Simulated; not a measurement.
Crystal: MgO.

```
Mg O
1.0
     2.93802    0.00000    0.00000
    -1.46901    2.54440    0.00000
     0.00000    0.00000    2.67968
Mg O
1 1
Direct
  0.00000 0.00000 0.00000
  0.33333 0.66667 0.50000
```

Measurements of this composition are mostly on another form, of space group No. 225.

* Program: an electronic-structure code
* Task: relaxation of cell and atoms
* Functional: r2SCAN
* Dispersion: D3(BJ)
* Potentials or basis: all-electron LAPW, scalar-relativistic
* Basis error allowed: 0.001 eV/atom
* k mesh: 10 × 10 × 10
* Occupations: fermi-dirac, width 0.05 eV
* Spin: no spin polarisation

At the start: volume 10.02 Å³/atom.

Task: Where does the relaxation end?

Result: Over 6 steps the energy falls by 12.1 meV/atom and the volume is 9.51 Å³/atom (-5.0 %); space group P-6m2 (No. 187, to 0.05 Å).

Step by step:
| step | energy change (eV) | largest force (eV/Å) | volume (Å³) |
| --- | --- | --- | --- |
| 1 | 0.0000 | 0.0000 | 20.03 |
| 2 | -0.0170 | 0.0000 | 19.54 |
| 3 | -0.0233 | 0.0000 | 18.94 |
| 4 | -0.0242 | 0.0000 | 19.01 |
| 5 | -0.0242 | 0.0000 | 19.02 |
| 6 | -0.0242 | 0.0000 | 19.02 |

Final structure:
```
Mg O
1.0
     2.88607    0.00000    0.00000
    -1.44304    2.49941    0.00000
     0.00000    0.00000    2.63706
Mg O
1 1
Direct
  0.00000 0.00000 0.00000
  0.33333 0.66667 0.50000
```

Caveat: the dispersion damping was fitted for another functional or another form of the correction.

Timing: the r2SCAN+D3(BJ) cell relaxation behind this (2 atoms in its input) took 75 s (wall time) on one thread of Arm Neoverse N1, with a peak memory of 0.32 GiB. Launch command: `dft run input.yaml --threads 1 --pin off --max-ram 3072MiB --backend cpu --events-out ev --progress --plain --runs-dir out`. The host was shared with other jobs. The program was a development build.
